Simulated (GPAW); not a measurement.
Runs of GPAW 26.7.0 on CaO. Symmetry: Fm-3m, No. 225, cubic system. The conventional cell has a = 4.807 Å, b = 4.807 Å, c = 4.807 Å, α = 90.00°, β = 90.00°, γ = 90.00°. Around Ca (site symmetry m-3m) lie 6 O at 2.40 Å. Around O (site symmetry m-3m) lie 6 Ca at 2.40 Å. The cell is a database's computed one.

```csv
task,level,potentials or basis,cell,smearing,optimizer,fmax,max steps,convergence,target pressure,gap on the mesh (eV),pressure (GPa),relaxed volume (Å³/atom)
relaxation of cell and atoms,RPBE+D4,"the program's PAW data sets (release 1.2.1) made for this functional, pw",relaxed,fermi-dirac 0.05 eV,FIRE,0.01 eV/Å,60,density=1e-05 forces=0.0001,-,(a),-0.1,14.14
single point,PBE,"GPAW PAW data sets (gpaw-data 1.2.1), pw",as given,gaussian 0.029 eV,-,-,-,-,-,3.69,2.2,-
single point,PBE,"GPAW PAW data sets (gpaw-data 1.2.1), pw",as given,gaussian 0.05 eV,-,-,-,-,-,3.69,2.2,-
relaxation of cell and atoms,PBE+D3(BJ),"GPAW PAW data sets (gpaw-data 1.2.1), pw",relaxed,fermi-dirac 0.05 eV,LBFGS,0.05 eV/Å,40,density=1e-05 forces=0.0001,-,3.69,0.0,13.75
single point,PBE,"GPAW PAW data sets (gpaw-data 1.2.1), pw",as given,gaussian 0.03 eV,-,-,-,-,-,3.69,2.2,-
single point,PBEsol,"PAW data sets generated in the run's folder for this functional, pw",as given,gaussian 0.05 eV,-,-,-,-,-,(b),-2.1,-
relaxation of cell and atoms,PBEsol+D4,"PAW data sets generated in the run's folder for this functional, pw",relaxed,fermi-dirac 0.05 eV,LBFGS,0.01 eV/Å,40,density=1e-05 forces=0.0001,-,3.58,0.1,13.47
relaxation of cell and atoms,PBE+D4,"GPAW PAW data sets (gpaw-data 1.2.1), pw",relaxed to -1 GPa,fermi-dirac 0.05 eV,LBFGS,0.01 eV/Å,60,density=1e-05 forces=0.0001,-1 GPa,3.69,-1.0,-
```

Alike in all rows: no spin polarisation; k mesh 10 × 10 × 10; cutoff (eV) 800.

Estimate the missing entries.

(a) 3.80; (b) 3.59.

Caveats: the real-space grid changes only in steps as the cell moves (some runs).

A k mesh can miss the band edges.

Wall time of the runs with 2 atoms in the input: PBE single point (3 runs), 23 to 24 s each; PBEsol single point, 26 s; PBE+D3(BJ) cell relaxation, 60 s; PBE+D4 cell relaxation, 2.1 min; PBEsol+D4 cell relaxation, 2.2 min; RPBE+D4 cell relaxation, 6.8 min. They ran on one thread of Arm Neoverse V1. This isn't a like-for-like benchmark. The hosts were shared, so the times are rough.
